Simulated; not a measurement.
# HfC (rocksalt): how the settings move a single-point run

Aim: see which settings change the result for HfC (rocksalt), by how much, and at what cost.

Program: an electronic-structure code. Level of theory: reference: DFT PBE, spin-orbit coupling, plane waves, PAW. These are calculated values, not measurements.

3 further runs of the same task are left out: 2 that didn't finish, 1 set aside as unsound or not needed.

**1. Starting point**

Symmetry: Fm-3m, No. 225, cubic system. The conventional cell has a = 4.648 Å, b = 4.648 Å, c = 4.648 Å, α = 90.00°, β = 90.00°, γ = 90.00°. Hf (site symmetry m-3m) is surrounded by 6 C at 2.32 Å. Around C (site symmetry m-3m) lie 6 Hf at 2.32 Å.

Coordinates:

```cif
data_structure
_symmetry_space_group_name_H-M 'P 1'
_symmetry_Int_Tables_number 1
_cell_length_a 3.2863
_cell_length_b 3.2863
_cell_length_c 3.2863
_cell_angle_alpha 60.000
_cell_angle_beta 60.000
_cell_angle_gamma 60.000
_cell_volume 25.10
loop_
_atom_site_label
_atom_site_type_symbol
_atom_site_fract_x
_atom_site_fract_y
_atom_site_fract_z
_atom_site_occupancy
Hf1 Hf 0.50000 0.50000 0.50000 1
C1 C 0.00000 0.00000 0.00000 1
```

**2. Reference**

input.yaml

```yaml
crystal:
  lattice:
    - [0.0, 2.3237547691, 2.3237547691]
    - [2.3237547691, 0.0, 2.3237547691]
    - [2.3237547691, 2.3237547691, 0.0]
  atoms:
    - { symbol: Hf, position: [0.5, 0.5, 0.5] }
    - { symbol: C, position: [0.0, 0.0, 0.0] }
basis:
  ecutwfc: 420
  ecutrho_ratio: 4
kpoints:
  mp_grid: { grid: [12, 12, 12] }
hamiltonian:
  xc: pbe
scf:
  occupations: { method: gaussian, width: 0.05 }
output:
  forces: true
  stress: true
  eigenvalues: true
  populations: true
magnetization:
  noncollinear: true
  spin_orbit: true
```

Launch:

```
$ dft run input.yaml --threads 4 --pin off --max-ram 7168MiB --backend cpu --events-out ev --progress --plain --runs-dir out
```

**3. Changed: ecutwfc 250 eV, mixing.algorithm msr1, mixing.beta 0.05**

Edit input.yaml of step 2 so:

```diff
@@ -9,3 +9,3 @@
 basis:
-  ecutwfc: 420
+  ecutwfc: "250 eV"
   ecutrho_ratio: 4
@@ -17,2 +17,3 @@
   occupations: { method: gaussian, width: 0.05 }
+  mixing: { algorithm: msr1, beta: 0.05 }
 output:
@@ -20,4 +21,2 @@
   stress: true
-  eigenvalues: true
-  populations: true
 magnetization:
```

**4. Changing settings: ecutwfc 350 eV, n_extra_bands 8, preconditioner none**

Edit input.yaml of step 2 so:

```diff
@@ -9,3 +9,3 @@
 basis:
-  ecutwfc: 420
+  ecutwfc: "350 eV"
   ecutrho_ratio: 4
@@ -17,2 +17,4 @@
   occupations: { method: gaussian, width: 0.05 }
+  n_extra_bands: 8
+  mixing: { preconditioner: none }
 output:
@@ -20,4 +22,2 @@
   stress: true
-  eigenvalues: true
-  populations: true
 magnetization:
```

**5. Variant: ecutrho_ratio 6, mp_grid.grid [15, 15, 15]**

Edit input.yaml of step 2 so:

```diff
@@ -10,5 +10,5 @@
   ecutwfc: 420
-  ecutrho_ratio: 4
+  ecutrho_ratio: 6
 kpoints:
-  mp_grid: { grid: [12, 12, 12] }
+  mp_grid: { grid: [15, 15, 15] }
 hamiltonian:
@@ -20,4 +20,6 @@
   stress: true
-  eigenvalues: true
-  populations: true
+  write_density: true
+  write_potential: true
+  elf: true
+  volumetric_format: npy
 magnetization:
```

**6. Variant: scf.algorithm direct_min**

Edit input.yaml of step 2 so:

```diff
@@ -17,2 +17,3 @@
   occupations: { method: gaussian, width: 0.05 }
+  algorithm: direct_min
 output:
@@ -20,4 +21,6 @@
   stress: true
-  eigenvalues: true
-  populations: true
+  write_density: true
+  write_potential: true
+  elf: true
+  volumetric_format: npy
 magnetization:
```

**7. Variant: mp_grid.grid [4, 4, 4], lower_state_search light**

Edit input.yaml of step 2 so:

```diff
@@ -12,3 +12,3 @@
 kpoints:
-  mp_grid: { grid: [12, 12, 12] }
+  mp_grid: { grid: [4, 4, 4] }
 hamiltonian:
@@ -17,2 +17,3 @@
   occupations: { method: gaussian, width: 0.05 }
+  lower_state_search: light
 output:
@@ -20,4 +21,6 @@
   stress: true
-  eigenvalues: true
-  populations: true
+  write_density: true
+  write_potential: true
+  elf: true
+  volumetric_format: npy
 magnetization:
```

Q: Predict the outcome of this session. Wanted: for each run, ending; energy change; pressure; gap; force.

The runs gave:

```csv
run,ending,energy change,pressure (GPa),gap (eV),force (eV/Å),cycles,time
reference,converged,0,0.0,0.00,0.00,7,4.3 s
"1: ecutwfc 250 eV, mixing.algorithm msr1, mixing.beta 0.05",converged,+707.6 meV/atom,-0.3,0.00,0.00,9,2 s
"2: ecutwfc 350 eV, n_extra_bands 8, preconditioner none",converged,+20.6 meV/atom,0.3,0.00,0.00,7,2.5 s
"3: ecutrho_ratio 6, mp_grid.grid [15, 15, 15]",converged,+0.2 meV/atom,-0.1,0.00,0.00,9,9.8 s
4: scf.algorithm direct_min,converged,0.0 meV/atom,0.0,0.00,0.00,8,19 s
"5: mp_grid.grid [4, 4, 4], lower_state_search light",converged,+34.4 meV/atom,-1.1,0.00,0.00,8,1.2 s
```

Times don't compare one to one where runs were asked for different outputs or read a saved state (see the inputs); cycles may leave out searches for a lower state.

Residual by cycle in the longest SCF loop of each run; runs are numbered as in the table. The quantity is the density residual dr2, in eV.

```csv
cycle,reference,run 1,run 2,run 3,run 4,run 5
1,2.96,2.54,2.91,2.95,2.96,3.14
2,1,2.18,0.076,1.01,0.104,0.0997
3,0.0222,0.052,0.0369,0.0404,0.00158,0.0355
4,0.00331,0.0122,0.00111,0.00891,4.2e-4,0.00296
5,9.8e-5,2.4e-4,2.8e-5,4.6e-4,1.3e-6,3.9e-4
6,9.0e-7,2.8e-5,7.3e-7,6.0e-5,1.9e-8,5.5e-5
7,2.0e-8,2.2e-6,5.7e-9,5.1e-6,2.4e-8,5.2e-6
8,-,1.7e-7,-,1.5e-7,6.1e-9,2.0e-9
9,-,8.6e-9,-,8.6e-9,-,-
```

**Reading.** Of the converged runs whose energies compare with the reference's, «ecutwfc 250 eV, mixing.algorithm msr1, mixing.beta 0.05» moves the energy most (+707.6 meV/atom; its mixing changes the path alone) and «scf.algorithm direct_min» least (0.0 meV/atom). Runs 1 and 2 ran under the cutoff that the potentials recommend, as the log warns, so basis error is mixed into their values.

**Sources of the measured values.**

Hafnium carbide has the rock-salt structure ($Fm\bar{3}m$), with carbon in the octahedral holes of a face-centred cubic hafnium lattice and strong Hf–C bonds of mixed covalent, ionic and metallic character. The phase tolerates many carbon vacancies and its properties shift with carbon content, so the compiled values below are not fine tests of a calculation on stoichiometric HfC.

Reference works give the cubic cell edge as $4.638$ Å [7] and $4.64$ Å [9]; a third prints $4.641$ under the unit kX [8], though the number fits ångströms. At room temperature, zero-point motion and thermal expansion together enlarge the cell by roughly 0.1–0.2% over a static lattice, which is more than these values differ among themselves. The compiled X-ray density is $12.67$ g/cm³ [12], and a handbook gives $12.7$ g/cm³ [11]. An older handbook figure of $12.2$ g/cm³ [10] is too low for the ideal crystal with this cell.

The stiffness of the Hf–C network shows in the elastic modulus, measured by nanoindentation on a hot-pressed polycrystal at room temperature as $428 \pm 32$ GPa [1]. Compiled moduli are $433$ GPa [3] and $464$ GPa [2], the latter for hard-coating material, with a Poisson ratio of $0.18$ [2]. The first lies within the measured uncertainty and the second just above it.

Compiled mean linear expansion coefficients are $6.59 \times 10^{-6}$ K⁻¹ over 0–1200 °C [13] and $6.6 \times 10^{-6}$ K⁻¹ over 20–1500 °C [14]. An older value of $5.60 \times 10^{-6}$ K⁻¹ over 20–1000 °C [9] is low beside later measurements.

For the enthalpy of formation from the elements, compilations give $-230.1$ kJ/mol [4], $-251.04$ kJ/mol at 298 K [6] and $-60.1$ kcal/mol at 298.15 K [5]. The last two nearly coincide once converted, but both may be too negative.

In X-ray photoemission from an oxygen-deficient hafnium oxide film annealed in vacuum, a C 1s component at $282$ eV is attributed to Hf–C bonds, supported by new Hf 4f doublets [15]. It belongs to a carbide surface layer, not to bulk HfC.

Sources

[1] "High-entropy high-hardness metal carbides discovered by entropy descriptors" (2018, arXiv:1811.07730)
[2] a printed reference work, on hard coating materials and their mechanical thermal properties
[3] a printed reference work, on properties of hard compounds for cemented carbide tools
[4] a printed reference work, on thermochemical data of elements and inorganic compounds
[5] a printed reference work, on standard thermochemical properties of inorganic compounds
[6] a printed reference work, on heats of formation of ceramic compounds
[7] a printed reference work, on crystal data of ultrahigh-temperature ceramics and nitrides
[8] a printed reference work, on carbide, nitride and boride phases in superalloys
[9] a printed reference work, on properties of boride, silicide and carbide ceramics
[10] a printed reference work, on composition and properties of non-oxide ceramics
[11] a printed reference work, on thermal and electrical properties of inorganic compounds
[12] a printed reference work, on densities of metal borides and carbides
[13] a printed reference work, on physical properties of refractory transition metal compounds
[14] a printed reference work, on ultra-high temperature boride and carbide ceramics properties
[15] "Hafnium carbide formation in oxygen deficient hafnium oxide thin films" (2016, arXiv:1606.08227)

Timing: 6 timed runs behind this (inputs of 2 atoms) took 1.2 to 19 s of wall time each (median 3.4 s), on 4 threads of Arm Neoverse V2. For example: PBE single point with spin-orbit coupling, 4.3 s. The hosts were shared, and the program was a development build.
